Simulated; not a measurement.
**SnS: clamped-ion strain scan**

Method: DFT PBE+D3(BJ), scalar-relativistic, plane waves, PAW. Cutoff 420 eV, Γ-centred 10×10×10 k-points, Gaussian smearing of 0.03 eV. No spin polarisation. Energies are free energies at this smearing, counted from the undisturbed cell; pressure is positive in compression.

The undisturbed cell (relaxed at this level; this zinc-blende form isn't the usual structure):

```yaml
crystal:
  lattice:
    - [0.00000, 3.25357, 3.25357]
    - [3.25357, 0.00000, 3.25357]
    - [3.25357, 3.25357, 0.00000]
  atoms:
    - { symbol: Sn, position: [0.00000, 0.00000, 0.00000] }
    - { symbol: S, position: [0.75000, 0.75000, 0.75000] }
```

The cell is strained by ε times the Voigt pattern (0, 1, 0, 0, 0, 0) (xx, yy, zz, yz, xz, xy; engineering shear) with fractional coordinates fixed.

```csv
ε,ΔE (meV/atom),"stress summed along the pattern (GPa, tension positive)",pressure (GPa),gap on the mesh (eV)
-0.0400,7.1,-1.42,1.6,0.00
-0.0300,4.2,-1.19,1.3,0.00
-0.0200,?,-0.88,0.9,?
-0.0100,0.5,-0.48,0.5,0.13
0.0000,0.0,-0.01,0.0,0.20
0.0100,0.5,0.50,-0.5,0.20
0.0200,2.1,1.01,?,?
0.0300,4.8,?,-1.5,?
0.0350,6.6,1.74,-1.7,0.22
0.0400,8.6,1.98,-1.9,0.22
```

Problem. Give the withheld values.

Solution. ΔE (meV/atom) at ε = -0.0200: 2.0; gap on the mesh (eV) at ε = -0.0200: 0.05; pressure (GPa) at ε = 0.0200: -1.0; gap on the mesh (eV) at ε = 0.0200: 0.21; stress summed along the pattern (GPa, tension positive) at ε = 0.0300: 1.50; gap on the mesh (eV) at ε = 0.0300: 0.22.

Cost: 10 runs of about 1.5 core-minutes in all, on Intel Xeon Platinum 8175M (Skylake/Cascade Lake) (shared hosts).